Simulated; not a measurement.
A plane-wave DFT run (scalar-relativistic PAW potentials unless the input names others): input and command.

```yaml
crystal:
  lattice:
    - [3.0523114308, 0.0, 0.0]
    - [-1.5261557154, 2.6433792394, 0.0]
    - [0.0, 0.0, 6.0010306113]
  atoms:
    - { symbol: V, position: [0.0, 0.0, 0.0], spin: 2.0 }
    - { symbol: V, position: [0.0, 0.0, 0.5] }
    - { symbol: S, position: [0.3333333333, 0.6666666667, 0.25] }
    - { symbol: S, position: [0.6666666667, 0.3333333333, 0.75] }
basis:
  ecutwfc: 420
kpoints:
  mp_grid: { grid: [12, 12, 8] }
hamiltonian:
  xc: pbe
scf:
  occupations: { method: gaussian, width: 0.1 }
  max_iter: 50
output:
  forces: true
  eigenvalues: true
  stress: true
```

```bash
dft run input.yaml --threads 1 --pin off --max-ram 2560MiB --backend cpu --events-out ev --progress --plain --runs-dir out
```

Task: What is wrong with this input?

Result: The program refuses it, because of a moment without spin polarisation (crystal.atoms[0].spin: not typed → 2.0). Without that key it is accepted.

Abridged log:
```
Error: inconsistent input (magnetization.spin_polarized): false but per-atom `spin:`, `per_species`, `initial_magnetization`, `magnetic_field`, or `spin_locking` is set
```